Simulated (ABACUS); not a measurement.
# ZrB (Fm-3m) in ABACUS: reference runs

Aim: a first look at ZrB with PBE, on the cell as given and on a disturbed one.

All numbers are computed with ABACUS 3.10.1; they aren't measurements. Logs are shortened: lines on timing, memory, paths and dates and some standing lists are left out, and cuts for length are marked.

## 1. The crystal as given

The structure is cubic, space group Fm-3m (No. 225). Conventional cell: a = 4.650 Å, b = 4.650 Å, c = 4.650 Å, α = 90.00°, β = 90.00°, γ = 90.00°. Zr (site symmetry m-3m) has 6 B at 2.33 Å as nearest neighbours. Around B (site symmetry m-3m) lie 6 Zr at 2.33 Å.

## 2. Single point, PBE

Contents of INPUT:

```
INPUT_PARAMETERS
suffix              ZrB
calculation         scf
basis_type          pw
pseudo_dir          ./
symmetry            1
dft_functional      pbe
ecutwfc             76
pseudo_rcut         10
nspin               1
nbands              12
ks_solver           dav
smearing_method     fd
smearing_sigma      0.00367493
scf_thr             1e-08
scf_nmax            100
mixing_type         broyden
mixing_beta         0.7
cal_force           1
cal_stress          1
kpar                4
```

Contents of STRU:

```
ATOMIC_SPECIES
Zr 91.2240 Zr.upf
B 10.8100 B.upf

LATTICE_CONSTANT
1.8897261246

LATTICE_VECTORS
0.0000000000 2.3250000000 2.3250000000
2.3250000000 0.0000000000 2.3250000000
2.3250000000 2.3250000000 0.0000000000

ATOMIC_POSITIONS
Direct

Zr
0.0
1
0.0000000000 0.0000000000 0.0000000000 1 1 1

B
0.0
1
0.5000000000 0.5000000000 0.5000000000 1 1 1
```

Contents of KPT:

```
K_POINTS
0
Gamma
10 10 10 0 0 0
```

Potentials or basis: PseudoDojo NC SR 0.4.1 PBE standard, plane waves.

Launch:

```sh
$ OMP_NUM_THREADS=1 mpirun -np 4 abacus > log
```

running log:

```text
ABACUS v3.10.1

               Atomic-orbital Based Ab-initio Computation at UStc

 ------------------------------------------------------------------------------------

 READING GENERAL INFORMATION
                           global_out_dir = OUT.ZrB/
                           global_in_card = INPUT
                               pseudo_dir = ./
                              orbital_dir =
                                    DSIZE = 4
                                    GSIZE = 1

 READING UNITCELL INFORMATION
                                    ntype = 2
                  lattice constant (Bohr) = 1.88973
              lattice constant (Angstrom) = 1

 READING ATOM TYPE 1
                               atom label = Zr
                      L=0, number of zeta = 1
                      L=1, number of zeta = 1
                      L=2, number of zeta = 1
             number of atom for this type = 1

 READING ATOM TYPE 2
                               atom label = B
                      L=0, number of zeta = 1
                      L=1, number of zeta = 1
                      L=2, number of zeta = 1
             number of atom for this type = 1

                        TOTAL ATOM NUMBER = 2
DIRECT COORDINATES
    atom                   x                   y                   z     mag                  vx                  vy                  vz
taud_Zr1            0.0000000000        0.0000000000        0.0000000000  0.0000        0.0000000000        0.0000000000        0.0000000000
taud_B1            0.5000000000        0.5000000000        0.5000000000  0.0000        0.0000000000        0.0000000000        0.0000000000

                          Volume (Bohr^3) = 169.627
                             Volume (A^3) = 25.1361

 Lattice vectors: (Cartesian coordinate: in unit of a_0)
                   +0              +2.325              +2.325
               +2.325                  +0              +2.325
               +2.325              +2.325                  +0
 Reciprocal vectors: (Cartesian coordinate: in unit of 2 pi/a_0)
            -0.215054           +0.215054           +0.215054
            +0.215054           -0.215054           +0.215054
            +0.215054           +0.215054           -0.215054
 The esolver type has been set to : ksdft_pw

                PAO radial cut off (Bohr) = 10

 Read in pseudopotential file is Zr.upf
                     pseudopotential type = NC
          exchange-correlation functional = PBE
                 nonlocal core correction = 1
                        valence electrons = 12
                                     lmax = 2
                           number of zeta = 4
[... 188 lines left out ...]
                                     npwx = 1917

 Make real space PAO into reciprocal space.
       max mesh points in Pseudopotential = 1001
     dq(describe PAO in reciprocal space) = 0.01
                                    max q = 1050

 number of pseudo atomic orbitals for Zr is 4
WARNING: norm of atomic wavefunction # 3 of atomic type Zr is 0.999918, renormalized
WARNING: norm of atomic wavefunction # 4 of atomic type Zr is 0.999492, renormalized

 number of pseudo atomic orbitals for B is 2
WARNING: norm of atomic wavefunction # 2 of atomic type B is 0.999877, renormalized

 -------------------------------------------
 SELF-CONSISTENT
 -------------------------------------------
                                 init_chg = atomic

 PW ALGORITHM --------------- ION=   1  ELEC=   1--------------------------------

 Density error is 0.187101580349
                          Error Threshold = 0.01
----------------------------------------------------------
     Energy           Rydberg                 eV
----------------------------------------------------------
 E_KohnSham     -107.0848316564      -1456.9638798975
 E_Harris       -108.5408611377      -1476.7741772992
 E_Fermi        1.0604218476         14.4277794116
----------------------------------------------------------
[... 51 lines left out ...]
 Density error is 9.4112812213e-09
                          Error Threshold = 4.37724370919e-09
----------------------------------------------------------
     Energy           Rydberg                 eV
----------------------------------------------------------
 E_KohnSham     -107.1505714571      -1457.8583157730
 E_KS(sigma->0) -107.1502507753      -1457.8539526735
 E_Harris       -107.1506800293      -1457.8597929732
 E_band         -2.9822248960        -40.5752513031
 E_one_elec     -8.1775753941        -111.2616211847
 E_Hartree      12.4777803810        169.7689115743
 E_xc           -22.6912227116       -308.7299234652
 E_Ewald        -88.7589123688       -1207.6269564983
 E_entropy(-TS) -0.0006413636        -0.0087261991
 E_descf        0.0000000000         0.0000000000
 E_exx          0.0000000000         0.0000000000
 E_Fermi        1.0769026730         14.6520125439
----------------------------------------------------------

 charge density convergence is achieved
 final etot is -1457.8583158 eV
 EFERMI = 14.652012544 eV

 STATE ENERGY(eV) AND OCCUPATIONS    NSPIN == 1
 1/12 kpoint (Cartesian) = 0.0000 0.0000 0.0000 (1917 pws)
       1       -32.1214     0.00200000
       2       -9.86791     0.00200000
       3       -9.86791     0.00200000
       4       -9.86791     0.00200000
       5        6.32543     0.00200000
       6        16.5875    3.08920e-20
       7        16.5875    3.08920e-20
       8        16.5875    3.08920e-20
       9        18.3695    1.02607e-35
      10        18.3695    1.02607e-35
      11        18.4834    1.05258e-36
      12        18.4834    1.05258e-36
[... 57 lines left out ...]
 6/12 kpoint (Cartesian) = 0.10753 0.10753 0.10753 (1892 pws)
       1       -32.0009     0.00800000
       2       -10.8216     0.00800000
       3       -9.96118     0.00800000
       4       -9.96118     0.00800000
       5        10.4645     0.00800000
       6        11.0410     0.00800000
       7        13.2405     0.00800000
       8        13.2405     0.00800000
       9        20.4294    5.26526e-53
      10        20.4294    5.26526e-53
      11        22.0236    7.48700e-67
      12        22.9708    4.43657e-75

[... levels at 6 further k points ...]

------------------------------------------------------------------------------------------
 TOTAL-FORCE (eV/Angstrom)
------------------------------------------------------------------------------------------
                       Zr1         0.0000000000         0.0000000000         0.0000000000
                        B1         0.0000000000         0.0000000000         0.0000000000
------------------------------------------------------------------------------------------

----------------------------------------------------------------
 TOTAL-STRESS (KBAR)
----------------------------------------------------------------
       346.1078414973         0.0000000000        -0.0000000000
         0.0000000000       346.1078414973        -0.0000000000
         0.0000000000        -0.0000000000       346.1078414973
----------------------------------------------------------------
 TOTAL-PRESSURE: 346.107841 KBAR

 --------------------------------------------
 !FINAL_ETOT_IS -1457.8583157730108724 eV
 --------------------------------------------
```

stdout:

```text
ABACUS v3.10.1

               Atomic-orbital Based Ab-initio Computation at UStc

%%%%%%%%%%%%%%%%%%%%%%%%%%%%%%%%%%%%%%%%%%%%%%%%%%%%%%%%%%%%%%%%%%%%%%%%%%%%%%%%%%%%%%%%%%%%%%%%%%%%%%%%%
 Warning: the number of valence electrons in pseudopotential > 4 for Zr: [Kr] 4d2 5s2
[... 32 lines left out ...]
 TOTAL-STRESS (KBAR)
----------------------------------------------------------------
       346.1078414973         0.0000000000        -0.0000000000
         0.0000000000       346.1078414973        -0.0000000000
         0.0000000000        -0.0000000000       346.1078414973
----------------------------------------------------------------
 TOTAL-PRESSURE: 346.107841 KBAR
```

Run time: 8.2 s. Hardware: 4 MPI ranks of Intel Xeon Platinum 8375C at 2.90GHz (Ice Lake), shared host; peak memory 0.28 GiB.

What came out:

```yaml
Free_energy: -1457.8583 eV
Pressure: 34.6 GPa
Band_gap_on_the_k_mesh: none (metal or under the smearing width)
```

Caveat: the pressure on the cell as given is tens of GPa.

## 3. Single point, PBE (atoms moved at random, drawn with an rms of 0.05 Å)

INPUT is that of step 2.

STRU: that of step 2 with these lines changed.

```diff
@@ -18,3 +18,3 @@
 1
-0.0000000000 0.0000000000 0.0000000000 1 1 1
+-0.0015920000 0.0098860000 0.0041700000 1 1 1
 
@@ -23,2 +23,2 @@
 1
-0.5000000000 0.5000000000 0.5000000000 1 1 1
+0.5024290000 0.4913190000 0.5152160000 1 1 1
```

KPT is that of step 2.

Potentials or basis: PseudoDojo NC SR 0.4.1 PBE standard, plane waves.

Launch:

```sh
$ OMP_NUM_THREADS=1 mpirun -np 4 abacus > log
```

Wall time 73 s (4 MPI ranks of Intel Xeon Platinum 8375C at 2.90GHz (Ice Lake), shared host); peak memory 0.48 GiB.

It converged, with:

| Item | Value |
| --- | --- |
| Free energy | -1457.8454 eV |
| Pressure | 34.8 GPa |
| Largest force | 0.502 eV/Å |
| Band gap on the k mesh | none (metal or under the smearing width) |

Forces in eV/Å, atoms in the order of the input:
```
Zr  -0.169  0.340 -0.328
B    0.169 -0.340  0.328
```

Stress tensor (GPa, compression positive):
```
34.61  0.07 -0.07
 0.07 34.86  0.14
-0.07  0.14 34.84
```

Levels at points of the mesh, in eV from the Fermi level:
```
           k point  band 5  band 6  band 7  band 8  band 9  band 10  band 11
(0.00, 0.00, 0.00)   -8.33    1.87    1.90    1.92    3.43     3.54     3.90
(0.50, 0.00, 0.00)   -4.19   -3.61   -1.41   -1.40    5.77     5.77     7.36
(0.00, 0.50, 0.00)   -4.21   -3.60   -1.42   -1.42    5.77     5.77     7.37
(0.50, 0.50, 0.00)   -6.50   -1.13   -0.30    2.54    2.57     5.50     6.93
(0.00, 0.00, 0.50)   -4.20   -3.61   -1.41   -1.41    5.77     5.77     7.37
(0.50, 0.00, 0.50)   -6.50   -1.13   -0.30    2.54    2.57     5.50     6.93
(0.00, 0.50, 0.50)   -6.50   -1.14   -0.31    2.53    2.58     5.51     6.93
(0.50, 0.50, 0.50)   -4.19   -3.61   -1.41   -1.40    5.77     5.77     7.36
```
